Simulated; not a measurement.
MnAu:

```xyz
2
Lattice="3.2078 0.0000 0.0000 0.0000 3.2078 0.0000 0.0000 0.0000 3.2078" Properties=species:S:1:pos:R:3 pbc="T T T"
Au    0.0000    0.0000    0.0000
Mn    1.6039    1.6039    1.6039
```

The cell comes from a database or a generator and needn't be the stable form of this composition.

| Property | Result |
| --- | --- |
| Program | unnamed code |
| Task | relaxation of cell and atoms |
| Functional | RPBE |
| Potentials or basis | built-in PAW |
| Cutoff | 420 eV (not typed: the program's choice for these potentials) |
| k mesh | 8 × 8 × 8 |
| Occupations | fermi-dirac, width 0.05 eV |
| Spin | collinear spin, ferromagnetic start |
| Starting moments | [0.0, 4.0] μB |

At the start: volume 16.50 Å³/atom.

Question: Where does the relaxation end?

Answer: It ends after 5 steps and the volume is 17.27 Å³/atom (+4.6 %); space group Pm-3m (No. 221, to 0.05 Å); moment 4.21 μB per cell.

Step by step:
```tsv
step	energy change (eV)	largest force (eV/Å)	volume (Å³)
1	0.0000	0.0000	33.01
2	-0.0141	0.0000	35.44
3	-0.0216	0.0000	34.58
4	-0.0216	0.0000	34.54
5	-0.0224	0.0000	34.54
```

Final structure:
```yaml
crystal:
  lattice:
    - [3.25665, 0.00000, 0.00000]
    - [0.00000, 3.25665, 0.00000]
    - [0.00000, 0.00000, 3.25665]
  atoms:
    - { symbol: Au, position: [0.00000, 0.00000, 0.00000] }
    - { symbol: Mn, position: [0.50000, 0.50000, 0.50000] }
```

Caveat: the plane-wave basis is chosen anew once the cell has moved, so the energies of steps on either side of that aren't comparable; the PAW data sets come from PBE, with cores solved anew for the run's functional, which leaves a small shift of forces and pressure.

Cost: the RPBE cell relaxation behind this (2 atoms in its input) took 10 s on 2 threads of Intel Xeon at 2.7 GHz, with a peak memory of 0.38 GiB. Launch command: `dft run input.yaml --threads 2 --pin off --max-ram 5632MiB --backend cpu --events-out ev --progress --plain --runs-dir out`. The host was shared, and the program was a development build.
